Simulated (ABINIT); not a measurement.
# SiC (Moissanite 3C) (F-43m) in ABINIT: settings compared

One crystal, SiC (Moissanite 3C), is run at these levels: r2SCAN, PBE; tasks: band structure.

Everything below comes from runs of ABINIT 10.8.3 (patched build). Logs are shortened: lines on timing, memory, paths and dates and some standing lists are left out, and cuts for length are marked. The log counts tension as positive stress, the text compression.

**Experimental background.**

“Insight into the structural, elastic and electronic properties of a new orthorhombic 6O-SiC polytype”, 2020, pmc:7200658 quotes, for a bulk crystal of SiC: band gap 2.4 eV (indirect).

The runs below are set against these values where they give the same quantity.

## Step 1: The crystal as given

The structure is cubic, space group F-43m (No. 216). The conventional cell has a = 4.358 Å, b = 4.358 Å, c = 4.358 Å, α = 90.00°, β = 90.00°, γ = 90.00°. Si (site symmetry -43m) is surrounded by 4 C at 1.89 Å. Around C (site symmetry -43m) lie 4 Si at 1.89 Å.

## Step 2: Band structure, r2SCAN

run.abi

```
# Datasets: ground state, then fixed potential
ndtset 2

# Pseudopotentials
pp_dirpath "./"
pseudos "Si.GGA_PBE-JTH.xml, C.GGA_PBE-JTH.xml"

# Structure
acell 3.0815713524 3.0815713524 3.0815713524 Angstrom
rprim
     0.0000000000     0.7071067812     0.7071067812
     0.7071067812     0.0000000000     0.7071067812
     0.7071067812     0.7071067812     0.0000000000
ntypat 2
znucl 14 6
natom 2
typat 1 2
xred
     0.0000000000     0.0000000000     0.0000000000
     0.7500000000     0.7500000000     0.7500000000

# Plane-wave basis
ecut 24.0
pawecutdg 46.0

# Exchange and correlation
ixc -497498
usekden 1
pawxcdev 0

# Bands and occupations
occopt 3
tsmear 0.00183747

# SCF cycle
nstep 100

# Output
iomode 3
prtwf 0
prteig 0
prtebands 0
prtden1 1
prtkden1 1

# Dataset 1
kptopt1 1
ngkpt1 10 10 10
nshiftk1 1
shiftk1 0.0 0.0 0.0
nband1 8
tolvrs1 1.0e-7

# Dataset 2: bands along G-X-W-K-G-L-U-W-L-K
iscf2 -2
getden2 1
getkden2 1
nband2 12
nbdbuf2 2
tolwfr2 1.0e-12
kptopt2 -9
ndivsm2 5
prteig2 1
kptbounds2
     0.0000000000     0.0000000000     0.0000000000
     0.5000000000     0.0000000000     0.5000000000
     0.5000000000     0.2500000000     0.7500000000
     0.3750000000     0.3750000000     0.7500000000
     0.0000000000     0.0000000000     0.0000000000
     0.5000000000     0.5000000000     0.5000000000
     0.6250000000     0.2500000000     0.6250000000
     0.5000000000     0.2500000000     0.7500000000
     0.5000000000     0.5000000000     0.5000000000
     0.3750000000     0.3750000000     0.7500000000
```

Potentials or basis: JTH PAW PBE v2.0.

Started as:

```bash
$ abinit run.abi > log 2>&1
```

run.abo:

```text
.Version 10.8.3 of ABINIT
 DATASET    1 : space group F-4 3 m (#216); Bravais cF (face-center cubic)
================================================================================
 Values of the parameters that define the memory need for DATASET  1.
     intxc =       0    ionmov =       0      iscf =      17    lmnmax =       8
     lnmax =       4     mgfft =      27  mpssoang =       2    mqgrid =    3001
     natom =       2  nloc_mem =       2    nspden =       1   nspinor =       1
    nsppol =       1      nsym =      24    n1xccc =       1    ntypat =       2
    occopt =       3   xclevel =       2
       mpw =         801          nfft =       19683          nkpt =          47
 PAW method is used; the additional fine FFT grid is defined by:
   mgfftf=        36    nfftf =     46656
================================================================================
================================================================================

 DATASET    2 : space group F-4 3 m (#216); Bravais cF (face-center cubic)
================================================================================
 Values of the parameters that define the memory need for DATASET  2.
     intxc =       0    ionmov =       0      iscf =      -2    lmnmax =       8
     lnmax =       4     mgfft =      27  mpssoang =       2    mqgrid =    3001
     natom =       2  nloc_mem =       2    nspden =       1   nspinor =       1
    nsppol =       1      nsym =      24    n1xccc =       1    ntypat =       2
    occopt =       3   xclevel =       2
       mpw =         817          nfft =       19683          nkpt =          87
 PAW method is used; the additional fine FFT grid is defined by:
   mgfftf=        36    nfftf =     46656
================================================================================
================================================================================

--------------------------------------------------------------------------------
------------- Echo of variables that govern the present computation ------------
--------------------------------------------------------------------------------
 -outvars: echo values of preprocessed input variables --------
            acell      5.8233258935E+00  5.8233258935E+00  5.8233258935E+00 Bohr
              amu      2.80855000E+01  1.20110000E+01
             ecut      2.40000000E+01 Hartree
           getden1          0
           getden2          1
          getkden1          0
          getkden2          1
             iscf1         17
             iscf2         -2
                       outvar_i_n : Printing only first  50 k-points.
              ixc     -497498
           jdtset        1    2
                       outvar_i_n : Printing only first  50 k-points.
           kptopt1          1
           kptopt2         -9
         kptrlatt       10    0    0      0   10    0      0    0   10
          kptrlen1     5.82332589E+01
          kptrlen2     3.00000000E+01
            natom           2
            nband1          8
            nband2         12
           nbdbuf1          0
           nbdbuf2          2
           ndtset           2
           ndivsm1          0
           ndivsm2          5
            ngfft          27      27      27
          ngfftdg          36      36      36
             nkpt1         47
             nkpt2         87
            nstep         100
             nsym          24
           ntypat           2
           occopt           3
        pawecutdg      4.60000000E+01 Hartree
         pawxcdev           0
        prtebands           0
           prteig1          0
           prteig2          1
          prtkden           1
            prtwf           0
            rprim      0.0000000000E+00  7.0710678120E-01  7.0710678120E-01
                       7.0710678120E-01  0.0000000000E+00  7.0710678120E-01
                       7.0710678120E-01  7.0710678120E-01  0.0000000000E+00
           shiftk1     0.00000000E+00  0.00000000E+00  0.00000000E+00
           shiftk2     5.00000000E-01  5.00000000E-01  5.00000000E-01
[... 264 lines left out ...]
  3.73E-13  6.07E-13  2.28E-13  2.34E-13  3.13E-13  1.50E-13  3.38E-13  1.94E-13
  3.73E-13  8.86E-13  6.17E-13  3.28E-13
 -3.1464E-01  2.8050E-01  2.8050E-01  2.8050E-01  5.2813E-01  5.6813E-01
  5.6813E-01  5.6813E-01  8.4846E-01  8.4846E-01  9.3068E-01  9.5783E-01
 Non-SCF case, kpt    2 (  0.03571  0.00000  0.03571), residuals and eigenvalues=
  9.19E-13  2.16E-13  1.94E-13  5.76E-13  6.86E-13  7.48E-13  9.38E-14  9.40E-13
  8.99E-13  8.03E-13  8.27E-13  2.94E-10
 -3.1337E-01  2.7634E-01  2.7793E-01  2.7793E-01  5.3187E-01  5.6489E-01
  5.7193E-01  5.7193E-01  8.2893E-01  8.4994E-01  9.3417E-01  9.6043E-01
 Non-SCF case, kpt    3 (  0.07143  0.00000  0.07143), residuals and eigenvalues=
[... 410 lines left out ...]
  6.40E-13  4.11E-13  6.36E-13  2.83E-13  1.08E-13  5.95E-13  9.22E-13  8.98E-13
  8.10E-13  6.03E-13  1.77E-09  2.35E-08
 -1.4069E-01 -3.7891E-04  8.5119E-02  1.9300E-01  4.3261E-01  6.2872E-01
  7.0471E-01  7.2791E-01  8.0571E-01  8.8876E-01  1.1115E+00  1.1557E+00
 Non-SCF case, kpt   86 (  0.38889  0.38889  0.72222), residuals and eigenvalues=
  8.44E-13  9.06E-13  1.67E-13  3.12E-13  1.39E-13  6.35E-13  2.63E-13  7.56E-13
  9.29E-13  3.09E-13  6.93E-10  4.09E-08
 -1.3257E-01  5.1447E-03  7.0300E-02  1.8609E-01  4.1998E-01  6.1159E-01
  7.3008E-01  7.5214E-01  7.9722E-01  8.9268E-01  1.1326E+00  1.1835E+00
 Non-SCF case, kpt   87 (  0.37500  0.37500  0.75000), residuals and eigenvalues=
  8.85E-13  6.33E-13  7.16E-13  3.70E-13  7.11E-13  3.01E-13  6.08E-13  8.32E-13
  5.23E-13  9.56E-13  1.82E-10  2.44E-10
 -1.2765E-01  4.1464E-03  6.9678E-02  1.8052E-01  4.0992E-01  5.8943E-01
  7.4873E-01  7.7419E-01  7.9503E-01  9.0718E-01  1.1353E+00  1.2130E+00

Result for kinetic energy density :

--------------------------------------------------------------------------------
 Total kinetic energy density [Ha/Bohr^3]
)     Maximum=    8.2822E-01  at reduced coord.    0.7500    0.7500    0.7500
)     Minimum=    6.2503E-03  at reduced coord.    0.5000    0.5000    0.5000
   Integrated=    5.0803E+00
--------------------------------------------------------------------------------

--- !ResultsGS
iteration_state: {dtset: 2, }
comment   : Summary of ground state results
lattice_vectors:
- [  0.0000000,   4.1177132,   4.1177132, ]
- [  4.1177132,   0.0000000,   4.1177132, ]
- [  4.1177132,   4.1177132,   0.0000000, ]
lattice_lengths: [   5.82333,    5.82333,    5.82333, ]
lattice_angles: [ 60.000,  60.000,  60.000, ] # degrees, (23, 13, 12)
lattice_volume:   1.3963629E+02
convergence: {deltae:  0.000E+00, res2:  0.000E+00, residm:  9.992E-13, diffor:  0.000E+00, }
etotal    :  -7.75946987E+00
entropy   :   0.00000000E+00
fermie    :   3.12204176E-01
cartesian_stress_tensor: null
pressure_GPa: null
xred      :
- [  0.0000E+00,   0.0000E+00,   0.0000E+00, Si]
- [  7.5000E-01,   7.5000E-01,   7.5000E-01,  C]
cartesian_forces: null
force_length_stats: {min: null, max: null, mean: null, }
...

 Integrated electronic density in atomic spheres:
 ------------------------------------------------
 Atom  Sphere_radius  Integrated_density
    1        1.90945          1.67234220
    2        1.50737          2.57289860

================================================================================

 ----iterations are completed or convergence reached----

 Mean square residual over all n,k,spin=   60.229E-14; max=  99.923E-14
 reduced coordinates (array xred) for    2 atoms
       0.000000000000      0.000000000000      0.000000000000
       0.750000000000      0.750000000000      0.750000000000

 cartesian coordinates (angstrom) at end:
    1      0.00000000000000     0.00000000000000     0.00000000000000
    2      3.26850000005054     3.26850000005054     3.26850000005054
 length scales=  5.823325893479  5.823325893479  5.823325893479 bohr
              =  3.081571352400  3.081571352400  3.081571352400 angstroms
 Eigenvalues (hartree) for nkpt=  87  k points:
 kpt#   1, nband= 12, wtk=  1.00000, kpt=  0.0000  0.0000  0.0000 (reduced coord)
  -0.31464    0.28050    0.28050    0.28050    0.52813    0.56813    0.56813    0.56813
   0.84846    0.84846    0.93068    0.95783
 kpt#   2, nband= 12, wtk=  1.00000, kpt=  0.0357  0.0000  0.0357 (reduced coord)
  -0.31337    0.27634    0.27793    0.27793    0.53187    0.56489    0.57193    0.57193
   0.82893    0.84994    0.93417    0.96043
 kpt#   3, nband= 12, wtk=  1.00000, kpt=  0.0714  0.0000  0.0714 (reduced coord)
  -0.30957    0.26472    0.27070    0.27070    0.54004    0.55747    0.58282    0.58282
   0.78950    0.85439    0.94875    0.96824
 kpt#   4, nband= 12, wtk=  1.00000, kpt=  0.1071  0.0000  0.1071 (reduced coord)
  -0.30325    0.24750    0.25996    0.25996    0.53464    0.56153    0.59956    0.59956
   0.74895    0.86180    0.97290    0.98126
 kpt#   5, nband= 12, wtk=  1.00000, kpt=  0.1429  0.0000  0.1429 (reduced coord)
  -0.29445    0.22648    0.24708    0.24708    0.51659    0.57121    0.62066    0.62066
   0.71745    0.87214    0.99947    0.99954
 kpt#   6, nband= 12, wtk=  1.00000, kpt=  0.1786  0.0000  0.1786 (reduced coord)
  -0.28323    0.20293    0.23323    0.23323    0.49481    0.56994    0.64474    0.64474
[... 230 lines left out ...]
  -0.15860   -0.01928    0.13675    0.20963    0.46488    0.61336    0.64739    0.71852
   0.82987    0.90206    1.02786    1.13450
 kpt#  84, nband= 12, wtk=  1.00000, kpt=  0.4167  0.4167  0.6667 (reduced coord)
  -0.14980   -0.00961    0.10894    0.20098    0.44768    0.63067    0.67609    0.71593
   0.81625    0.89275    1.07000    1.14369
 kpt#  85, nband= 12, wtk=  1.00000, kpt=  0.4028  0.4028  0.6944 (reduced coord)
  -0.14069   -0.00038    0.08512    0.19300    0.43261    0.62872    0.70471    0.72791
   0.80571    0.88876    1.11150    1.15572
 kpt#  86, nband= 12, wtk=  1.00000, kpt=  0.3889  0.3889  0.7222 (reduced coord)
  -0.13257    0.00514    0.07030    0.18609    0.41998    0.61159    0.73008    0.75214
   0.79722    0.89268    1.13264    1.18355
 kpt#  87, nband= 12, wtk=  1.00000, kpt=  0.3750  0.3750  0.7500 (reduced coord)
  -0.12765    0.00415    0.06968    0.18052    0.40992    0.58943    0.74873    0.77419
   0.79503    0.90718    1.13526    1.21298

== END DATASET(S) ==============================================================
================================================================================

 -outvars: echo values of variables after computation  --------
            acell      5.8233258935E+00  5.8233258935E+00  5.8233258935E+00 Bohr
           etotal1    -7.7594698726E+00
            fcart1    -0.0000000000E+00 -0.0000000000E+00 -0.0000000000E+00
                      -0.0000000000E+00 -0.0000000000E+00 -0.0000000000E+00
            rprim      0.0000000000E+00  7.0710678120E-01  7.0710678120E-01
                       7.0710678120E-01  0.0000000000E+00  7.0710678120E-01
                       7.0710678120E-01  7.0710678120E-01  0.0000000000E+00
           strten1    -5.1845239538E-05 -5.1845239538E-05 -5.1845239538E-05
                       0.0000000000E+00  0.0000000000E+00  0.0000000000E+00
           xangst      0.0000000000E+00  0.0000000000E+00  0.0000000000E+00
                       3.2685000001E+00  3.2685000001E+00  3.2685000001E+00
             xred      0.0000000000E+00  0.0000000000E+00  0.0000000000E+00
                       7.5000000000E-01  7.5000000000E-01  7.5000000000E-01
 Calculation completed.
```

It took 2.8 min on 1 thread of Arm Neoverse V1, shared host; peak memory 0.12 GiB.

What came out:

| Item | Value |
| --- | --- |
| Free energy | -211.1459 eV |
| Pressure | 1.5 GPa |
| Band gap on the k mesh | 1.69 eV, indirect (least direct gap 5.03 eV) |
| Band gap along the path | 1.69 eV, indirect (least direct gap 5.03 eV) |
| Valence electrons inside the program's atomic spheres | Si 1.67; C 2.57 |

Levels at the corners of the path, in eV from the valence-band top:
| point | band 2 | band 3 | band 4 | band 5 | band 6 | band 7 |
| --- | --- | --- | --- | --- | --- | --- |
| Γ | 0.00 | 0.00 | 0.00 | 6.74 | 7.83 | 7.83 |
| X | -8.07 | -3.34 | -3.34 | 1.69 | 4.80 | 15.17 |
| W | -7.25 | -5.19 | -4.83 | 5.72 | 10.14 | 10.21 |
| K | -7.52 | -5.74 | -2.72 | 3.52 | 8.41 | 12.74 |
| Γ | 0.00 | 0.00 | 0.00 | 6.74 | 7.83 | 7.83 |
| L | -8.84 | -1.11 | -1.11 | 5.95 | 7.77 | 7.77 |
| U | -7.52 | -5.74 | -2.72 | 3.52 | 8.41 | 12.74 |
| W | -7.25 | -5.19 | -4.83 | 5.72 | 10.14 | 10.21 |
| L | -8.84 | -1.11 | -1.11 | 5.95 | 7.77 | 7.77 |
| K | -7.52 | -5.74 | -2.72 | 3.52 | 8.41 | 12.74 |

Caveat: totals of a meta-GGA on PAW files have another zero than those of a GGA; the PAW data sets were made with another functional, which shifts forces and pressure a little.

## Step 3: Band structure, PBE

run.abi: that of step 2 with these lines changed.

```diff
@@ -22,9 +22,7 @@
 # Plane-wave basis
-ecut 24.0
-pawecutdg 46.0
+ecut 544.227725 eV
+pawecutdg 40.0
 
 # Exchange and correlation
-ixc -497498
-usekden 1
-pawxcdev 0
+ixc 11
 
@@ -43,3 +41,2 @@
 prtden1 1
-prtkden1 1
 
@@ -51,3 +48,3 @@
 nband1 8
-tolvrs1 1.0e-7
+tolvrs1 1.0e-9
 
@@ -56,3 +53,2 @@
 getden2 1
-getkden2 1
 nband2 12
@@ -61,3 +57,3 @@
 kptopt2 -9
-ndivsm2 5
+ndivsm2 8
 prteig2 1
```

Potentials or basis: JTH PAW PBE v2.0.

Started as:

```bash
$ abinit run.abi > log 2>&1
```

It took 33 s on 1 thread of Arm Neoverse V1, shared host; peak memory 0.11 GiB.

The run converged. Its results:

- Free energy: -265.2781 eV
- Pressure: 2.8 GPa
- Band gap on the k mesh: 1.36 eV, indirect (least direct gap 4.57 eV)
- Band gap along the path: 1.36 eV, indirect (least direct gap 4.57 eV)
- Valence electrons inside the program's atomic spheres: Si 1.69; C 2.56

Levels at the corners of the path, in eV from the valence-band top:
```
point  band 1  band 2  band 3  band 4  band 5  band 6  band 7  band 8
    Γ  -15.43    0.00    0.00    0.00    6.18    7.27    7.27    7.27
    X  -10.41   -7.83   -3.21   -3.21    1.36    4.32   14.10   14.10
    W  -10.18   -7.06   -5.01   -4.71    5.24    9.45    9.46    9.81
    K  -10.41   -7.30   -5.56   -2.62    3.12    7.79   11.89   12.50
    Γ  -15.43    0.00    0.00    0.00    6.18    7.27    7.27    7.27
    L  -11.87   -8.56   -1.07   -1.07    5.42    7.24    7.24   10.05
    U  -10.41   -7.30   -5.56   -2.62    3.12    7.79   11.89   12.50
    W  -10.18   -7.06   -5.01   -4.71    5.24    9.45    9.46    9.81
    L  -11.87   -8.56   -1.07   -1.07    5.42    7.24    7.24   10.05
    K  -10.41   -7.30   -5.56   -2.62    3.12    7.79   11.89   12.50
```

## Step 4: Against experiment

Step 2. A measured gap of SiC is 2.4 eV (indirect; quoted in “Insight into the structural, elastic and electronic properties of a new orthorhombic 6O-SiC polytype”, 2020, pmc:7200658); the calculated 1.69 eV misses it by -0.71 eV. The value is that of r2SCAN, without temperature or zero-point motion.

Step 3. A measured gap of SiC is 2.4 eV (indirect; quoted in “Insight into the structural, elastic and electronic properties of a new orthorhombic 6O-SiC polytype”, 2020, pmc:7200658); the calculated 1.36 eV misses it by -1.04 eV. The value is that of PBE, without temperature or zero-point motion. Semilocal functionals fall short of measured gaps as a rule.
